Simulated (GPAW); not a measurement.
The system is BaTaO3.

```
CELL_PARAMETERS angstrom
4.13085 0.00000 0.00000
0.00000 4.13085 0.00000
0.00000 0.00000 4.13085
ATOMIC_POSITIONS crystal
Ta 0.50000 0.50000 0.50000
Ba 0.00000 0.00000 0.00000
O 0.50000 0.50000 0.00000
O 0.50000 0.00000 0.50000
O 0.00000 0.50000 0.50000
```

The cell comes from a database or a generator and needn't be the stable form of this composition.

Base run:

- Program: GPAW 26.7.0
- Functional: PBEsol
- Potentials or basis: PAW data sets generated in the run's folder for this functional
- Cutoff: 800 eV
- Basis: pw
- k mesh: 7 × 7 × 7
- Occupations: fermi-dirac, width 0.05 eV
- Spin: no spin polarisation

Its results: pressure -7.0 GPa.

Q: The run is repeated on the same cell with these changes: k mesh from 7 × 7 × 7 to 5 × 5 × 5. What comes out?

A: Pressure -6.6 GPa.

Caveats: an odd number of electrons without spin polarisation forces a metal; a magnetic or distorted state may lie lower.

Wall-clock times with 5 atoms in the input: PBEsol single point, 45 s; PBEsol band structure, 3.1 min. They ran on one thread of Arm Neoverse V2. This isn't a like-for-like benchmark. The hosts were shared, so the times are rough.
